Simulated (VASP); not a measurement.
# BaO in VASP: how settings move the PBE single point

The PBE single point of the published phase of BaO, under -1.1 % equal strain in all directions is repeated with altered inputs. Which of them can be trusted?

Program: VASP 6.6.1. PAW datasets, plane waves. Spin-unpolarised throughout; all numbers are computed.

### Step 1. Starting point

The cell comes from an earlier relaxation with r2SCAN in another program.

The symmetry is Fm-3m (No. 225, cubic); conventional cell a = 5.481 Å, 20.58 Å³ an atom. Around Ba lie 6 O at 2.74 Å; around O lie 6 Ba at 2.74 Å.

Coordinates:

```cif
data_structure
_symmetry_space_group_name_H-M 'P 1'
_symmetry_Int_Tables_number 1
_cell_length_a 3.8754
_cell_length_b 3.8754
_cell_length_c 3.8754
_cell_angle_alpha 60.000
_cell_angle_beta 60.000
_cell_angle_gamma 60.000
_cell_volume 41.16
loop_
_atom_site_label
_atom_site_type_symbol
_atom_site_fract_x
_atom_site_fract_y
_atom_site_fract_z
_atom_site_occupancy
Ba1 Ba 0.00000 0.00000 0.00000 1
O1 O 0.50000 0.50000 0.50000 1
```

### Step 2. Reference

INCAR

```
ENCUT = 520.000000
SIGMA = 0.020000
EDIFF = 1.00e-07
GGA = PE
PREC = Accurate
IBRION = -1
ISIF = 2
ISMEAR = -1
NBANDS = 15
NELM = 120
NSW = 0
LASPH = .TRUE.
LCHARG = .FALSE.
LWAVE = .FALSE.
LREAL = .FALSE.
```

KPOINTS

```
KPOINTS created by Atomic Simulation Environment
0
Gamma
8 8 8
0 0 0
```

POSCAR

```
Ba O
 1.0000000000000000
     0.0000000000000000    2.7403426988000001    2.7403426988000001
     2.7403426988000001    0.0000000000000000    2.7403426988000001
     2.7403426988000001    2.7403426988000001    0.0000000000000000
 Ba  O
   1   1
Cartesian
  0.0000000000000000  0.0000000000000000  0.0000000000000000
  2.7403426988000001  2.7403426988000001  2.7403426988000001
```

A file KPOINTS_OPT adds named points for the levels; it doesn't enter the self-consistent loop.

Potentials: the recommended PBE PAW datasets, 16 valence electrons.

Run with:

```sh
mpirun -np 1 vasp_std
```

The closing lines of the self-consistent loop in OSZICAR:

```text
DAV:  13    -0.117553673386E+02    0.29463E-06   -0.12556E-06  1115   0.991E-03    0.159E-03
DAV:  14    -0.117553675184E+02   -0.17978E-06   -0.50698E-07   954   0.603E-03    0.991E-04
DAV:  15    -0.117553675050E+02    0.13383E-07   -0.52920E-08   596   0.182E-03
   1 F= -.11755368E+02 E0= -.11755368E+02  d E =-.448248E-13
```

Wall time 27 s (1 MPI rank of Intel Xeon Platinum 8488C, shared host); peak memory 0.18 GiB.

It gives: energy (σ→0) -11.7554 eV, pressure 5.85 GPa, gap on the mesh 1.86 eV.

### Step 3. Altered input 1

INCAR

```
ENCUT = 520.000000
EDIFF = 1.00e-07
GGA = PE
PREC = Accurate
IBRION = -1
ISIF = 2
NBANDS = 15
NSW = 0
LASPH = .TRUE.
LCHARG = .FALSE.
LWAVE = .FALSE.
LREAL = .FALSE.
NELECT = 15.9
ISMEAR = 0
SIGMA = 0.1
NELM = 58
```

KPOINTS is that of step 2.

POSCAR is that of step 2.

Run with:

```sh
mpirun -np 1 vasp_std
```

Printed to the terminal (iteration lines stand in OSZICAR):

```text
POSCAR found type information on POSCAR BaO
 POSCAR found :  2 types and       2 ions
 LDA part: xc-table for (Slater+PW92), standard interpolation
 POSCAR, INCAR and KPOINTS ok, starting setup
 FFT: planning ... GRIDC
 FFT: planning ... GRID_SOFT
 FFT: planning ... GRID
 WAVECAR not read
 entering main loop
 the old and the new charge density differ
    0.922E+00
```

OSZICAR:

```text
N       E                     dE             d eps       ncg     rms          rms(c)
DAV:   1     0.798305968832E+02    0.79831E+02   -0.73647E+03   870   0.919E+02
DAV:   2    -0.103971093220E+02   -0.90228E+02   -0.80516E+02  1234   0.203E+02
DAV:   3    -0.142241966902E+02   -0.38271E+01   -0.37919E+01  1041   0.420E+01
DAV:   4    -0.142736569906E+02   -0.49460E-01   -0.49437E-01  1047   0.471E+00
DAV:   5    -0.142744814468E+02   -0.82446E-03   -0.82445E-03  1025   0.528E-01    0.922E+00
DAV:   6    -0.121292606159E+02    0.21452E+01   -0.74778E+00   905   0.207E+01    0.582E+00
DAV:   7    -0.119694929604E+02    0.15977E+00   -0.47278E-01   997   0.544E+00    0.227E+00
DAV:   8    -0.119513054108E+02    0.18188E-01   -0.83768E-02  1038   0.292E+00    0.444E-01
DAV:   9    -0.119526534892E+02   -0.13481E-02   -0.68233E-03  1031   0.771E-01    0.146E-01
DAV:  10    -0.119538669056E+02   -0.12134E-02   -0.23037E-03   919   0.370E-01    0.397E-02
DAV:  11    -0.119538471128E+02    0.19793E-04   -0.15012E-04  1101   0.107E-01    0.197E-02
DAV:  12    -0.119538574808E+02   -0.10368E-04   -0.29016E-05   947   0.481E-02    0.636E-03
DAV:  13    -0.119538563154E+02    0.11655E-05   -0.19131E-06  1045   0.132E-02    0.154E-03
DAV:  14    -0.119538564081E+02   -0.92786E-07   -0.42697E-07   961   0.593E-03
   1 F= -.11953856E+02 E0= -.11951079E+02  d E =-.555495E-02
```

OUTCAR, selected sections:

```text
k-points           NKPTS =     29   k-points in BZ     NKDIM =     29   number of bands    NBANDS=     15

   NELECT =      15.9000    total number of electrons

   dimension x,y,z NGX =    30 NGY =   30 NGZ =   30
   dimension x,y,z NGXF=    60 NGYF=   60 NGZF=   60

  energy-cutoff  :      520.00
  volume of cell :       41.16
      direct lattice vectors                 reciprocal lattice vectors
     0.000000000  2.740342699  2.740342699    -0.182458931  0.182458931  0.182458931
     2.740342699  0.000000000  2.740342699     0.182458931 -0.182458931  0.182458931
     2.740342699  2.740342699  0.000000000     0.182458931  0.182458931 -0.182458931

 k-points in reciprocal lattice and weights: KPOINTS created by Atomic Simulation Env
   0.00000000  0.00000000  0.00000000       0.002
   0.12500000  0.00000000  0.00000000       0.016
   0.25000000  0.00000000  0.00000000       0.016
   0.37500000  0.00000000  0.00000000       0.016
   0.50000000  0.00000000  0.00000000       0.008
   0.12500000  0.12500000  0.00000000       0.012
   0.25000000  0.12500000  0.00000000       0.047
   0.37500000  0.12500000  0.00000000       0.047
[... 21 more k-points ...]

 E-fermi :   1.8634

 k-point     1 :       0.0000    0.0000    0.0000
  band No.  band energies     occupation
      1     -23.7872      2.00000
      2     -13.1288      2.00000
      3      -8.2347      2.00000
      4      -8.2347      2.00000
      5      -8.2347      2.00000
      6       1.5734      1.99996
      7       1.5734      1.99996
      8       1.5734      1.99996
      9       5.8598      0.00000
     10       6.8218      0.00000
     11       6.8218      0.00000
     12       6.8218      0.00000
     13       9.1471      0.00000
     14       9.1471      0.00000
     15      12.2154      0.00000

 k-point     2 :       0.1250    0.0000    0.0000
  band No.  band energies     occupation
      1     -23.7459      2.00000
      2     -13.2434      2.00000
      3      -8.2765      2.00000
      4      -8.2536      2.00000
      5      -8.2536      2.00000
      6       1.2480      2.00000
      7       1.3669      2.00000
      8       1.3669      2.00000
      9       6.4652      0.00000
     10       6.7366      0.00000
     11       7.1203      0.00000
     12       7.1203      0.00000
     13       9.5603      0.00000
     14       9.5603      0.00000
     15      13.1967      0.00000

 k-point     3 :       0.2500    0.0000    0.0000
  band No.  band energies     occupation
      1     -23.6435      2.00000
      2     -13.5204      2.00000
      3      -8.3699      2.00000
      4      -8.2983      2.00000
      5      -8.2983      2.00000
      6       0.6274      2.00000
      7       0.9264      2.00000
      8       0.9264      2.00000
      9       6.5964      0.00000
     10       7.9278      0.00000
     11       7.9278      0.00000
     12       8.1260      0.00000
     13      10.5863      0.00000
     14      10.5863      0.00000
     15      15.3261      0.00000

[... the tables of k-points 4 to 29 left out ...]

  Total        0.8035901      0.8035901      0.8035901      0.0000000      0.0000000      0.0000000
  in kB       31.2824323     31.2824323     31.2824323      0.0000000      0.0000000      0.0000000
  external PRESSURE =      31.2824323 kB  Pullay stress =       0.0000000 kB

 POSITION                                       TOTAL-FORCE (eV/Angst)
 -----------------------------------------------------------------------------------
      0.00000      0.00000      0.00000         0.000000      0.000000     -0.000000
      2.74034      2.74034      2.74034         0.000000      0.000000      0.000000
 -----------------------------------------------------------------------------------
    total drift:                                0.000000      0.000000      0.000000

  FREE ENERGIE OF THE ION-ELECTRON SYSTEM (eV)
  ---------------------------------------------------
  free  energy   TOTEN  =       -11.9538564081 eV

  energy  without entropy=      -11.9483014575  energy(sigma->0) =      -11.95107893
```

It took 23 s on 1 MPI rank of Intel Xeon Platinum 8488C, shared host; peak memory 0.18 GiB.

Changed: NELECT = 15.9, ISMEAR = 0, SIGMA = 0.1, NELM = 58. VASP runs to the end. Its total energy is on another scale than the reference's; the pressure goes from 5.9 to 3.1 GPa. The pressure of a charged cell depends on the background and is no physical response. The cell is charged, with a uniform background to balance it.

### Step 4. Altered input 2

Changes to INCAR since step 2:

```diff
@@ -9,3 +9,2 @@
 NBANDS = 15
-NELM = 120
 NSW = 0
@@ -15 +14,3 @@
 LREAL = .FALSE.
+NELECT = 15.9
+NELM = 98
```

KPOINTS

```
KPOINTS created by Atomic Simulation Environment
0
Monkhorst-Pack
8 8 8
0 0 0
```

POSCAR is that of step 2.

Run with:

```sh
mpirun -np 1 vasp_std
```

Printed to the terminal (iteration lines stand in OSZICAR):

```text
POSCAR found type information on POSCAR BaO
 POSCAR found :  2 types and       2 ions
 LDA part: xc-table for (Slater+PW92), standard interpolation
 POSCAR, INCAR and KPOINTS ok, starting setup
 FFT: planning ... GRIDC
 FFT: planning ... GRID_SOFT
 FFT: planning ... GRID
 WAVECAR not read
 entering main loop
 the old and the new charge density differ
    0.922E+00
```

OSZICAR:

```text
N       E                     dE             d eps       ncg     rms          rms(c)
DAV:   1     0.782000568329E+02    0.78200E+02   -0.73655E+03  1800   0.919E+02
DAV:   2    -0.104073344679E+02   -0.88607E+02   -0.78581E+02  2513   0.202E+02
DAV:   3    -0.142301748312E+02   -0.38228E+01   -0.37950E+01  2281   0.420E+01
DAV:   4    -0.142715592961E+02   -0.41384E-01   -0.41373E-01  2214   0.456E+00
DAV:   5    -0.142723307553E+02   -0.77146E-03   -0.77145E-03  2185   0.534E-01    0.922E+00
DAV:   6    -0.121266902433E+02    0.21456E+01   -0.74818E+00  1891   0.207E+01    0.581E+00
DAV:   7    -0.119671117920E+02    0.15958E+00   -0.47122E-01  2024   0.545E+00    0.227E+00
DAV:   8    -0.119489363508E+02    0.18175E-01   -0.83894E-02  2199   0.293E+00    0.439E-01
DAV:   9    -0.119503399370E+02   -0.14036E-02   -0.67274E-03  2150   0.765E-01    0.146E-01
DAV:  10    -0.119515477646E+02   -0.12078E-02   -0.22776E-03  1898   0.368E-01    0.399E-02
DAV:  11    -0.119515287652E+02    0.18999E-04   -0.15349E-04  2248   0.109E-01    0.198E-02
DAV:  12    -0.119515384178E+02   -0.96526E-05   -0.29014E-05  1891   0.483E-02    0.616E-03
DAV:  13    -0.119515374008E+02    0.10170E-05   -0.19404E-06  2409   0.132E-02    0.155E-03
DAV:  14    -0.119515374950E+02   -0.94192E-07   -0.41663E-07  1947   0.590E-03
   1 F= -.11951537E+02 E0= -.11950828E+02  d E =-.141944E-02
```

Parts of OUTCAR:

```text
k-points           NKPTS =     60   k-points in BZ     NKDIM =     60   number of bands    NBANDS=     15

   NELECT =      15.9000    total number of electrons

   dimension x,y,z NGX =    30 NGY =   30 NGZ =   30
   dimension x,y,z NGXF=    60 NGYF=   60 NGZF=   60

  energy-cutoff  :      520.00
  volume of cell :       41.16
      direct lattice vectors                 reciprocal lattice vectors
     0.000000000  2.740342699  2.740342699    -0.182458931  0.182458931  0.182458931
     2.740342699  0.000000000  2.740342699     0.182458931 -0.182458931  0.182458931
     2.740342699  2.740342699  0.000000000     0.182458931  0.182458931 -0.182458931

 k-points in reciprocal lattice and weights: KPOINTS created by Atomic Simulation Env
   0.06250000  0.06250000  0.06250000       0.004
   0.18750000  0.06250000  0.06250000       0.012
   0.31250000  0.06250000  0.06250000       0.012
   0.43750000  0.06250000  0.06250000       0.012
  -0.43750000  0.06250000  0.06250000       0.012
  -0.31250000  0.06250000  0.06250000       0.012
  -0.18750000  0.06250000  0.06250000       0.012
  -0.06250000  0.06250000  0.06250000       0.012
[... 52 more k-points ...]

 E-fermi :   1.8577

 k-point     1 :       0.0625    0.0625    0.0625
  band No.  band energies     occupation
      1     -23.7778      2.00000
      2     -13.1585      2.00000
      3      -8.2468      2.00000
      4      -8.2407      2.00000
      5      -8.2407      2.00000
      6       1.4829      2.00000
      7       1.5183      2.00000
      8       1.5183      2.00000
      9       6.0343      0.00000
     10       6.7755      0.00000
     11       6.8973      0.00000
     12       6.8973      0.00000
     13       9.2542      0.00000
     14       9.2542      0.00000
     15      12.4778      0.00000

 k-point     2 :       0.1875    0.0625    0.0625
  band No.  band energies     occupation
      1     -23.7247      2.00000
      2     -13.3002      2.00000
      3      -8.3458      2.00000
      4      -8.2644      2.00000
      5      -8.2334      2.00000
      6       1.0270      2.00000
      7       1.1696      2.00000
      8       1.4833      2.00000
      9       6.5196      0.00000
     10       6.7983      0.00000
     11       7.1601      0.00000
     12       7.5492      0.00000
     13       9.6582      0.00000
     14       9.9078      0.00000
     15      13.6972      0.00000

 k-point     3 :       0.3125    0.0625    0.0625
  band No.  band energies     occupation
      1     -23.6189      2.00000
      2     -13.5741      2.00000
      3      -8.4597      2.00000
      4      -8.3308      2.00000
      5      -8.2724      2.00000
      6       0.4736      2.00000
      7       0.7336      2.00000
      8       1.0897      2.00000
      9       6.5634      0.00000
     10       7.9512      0.00000
     11       8.0726      0.00000
     12       8.6871      0.00000
     13      10.7722      0.00000
     14      10.9628      0.00000
     15      15.7814      0.00000

[... the tables of k-points 4 to 60 left out ...]

  Total        0.7883692      0.7883692      0.7883692      0.0000000      0.0000000      0.0000000
  in kB       30.6899074     30.6899074     30.6899074      0.0000000      0.0000000      0.0000000
  external PRESSURE =      30.6899074 kB  Pullay stress =       0.0000000 kB

 POSITION                                       TOTAL-FORCE (eV/Angst)
 -----------------------------------------------------------------------------------
      0.00000      0.00000      0.00000        -0.000000     -0.000000     -0.000000
      2.74034      2.74034      2.74034         0.000000      0.000000      0.000000
 -----------------------------------------------------------------------------------
    total drift:                                0.000000      0.000000      0.000000

  FREE ENERGIE OF THE ION-ELECTRON SYSTEM (eV)
  ---------------------------------------------------
  free  energy   TOTEN  =       -11.9515374950 eV

  energy  without entropy=      -11.9501180579  energy(sigma->0) =      -11.95082778
```

Wall time 55 s (1 MPI rank of Intel Xeon Platinum 8488C, shared host); peak memory 0.19 GiB.

Changed: NELECT = 15.9, NELM = 98, shifted mesh. VASP runs to the end. Its total energy is on another scale than the reference's; the pressure goes from 5.9 to 3.1 GPa. The pressure of a charged cell depends on the background and is no physical response. The cell is charged, with a uniform background to balance it.

### Step 5. Side by side

| run | changed | ending | energy change (meV/atom) | pressure (GPa) | gap on the mesh (eV; negative: overlap) | electronic steps | time | usable |
| --- | --- | --- | --- | --- | --- | --- | --- | --- |
| ref. | – | converged | 0 | 5.9 | 1.86 | 15 | 27 s | yes |
| 1 | NELECT = 15.9, ISMEAR = 0, SIGMA = 0.1, NELM = 58 | converged | – | 3.1 | – | 14 | 23 s | no |
| 2 | NELECT = 15.9, NELM = 98, shifted mesh | converged | – | 3.1 | – | 14 | 55 s | no |

What this shows: Of 2 altered inputs, 2 ended normally on a faulty or unsound input.
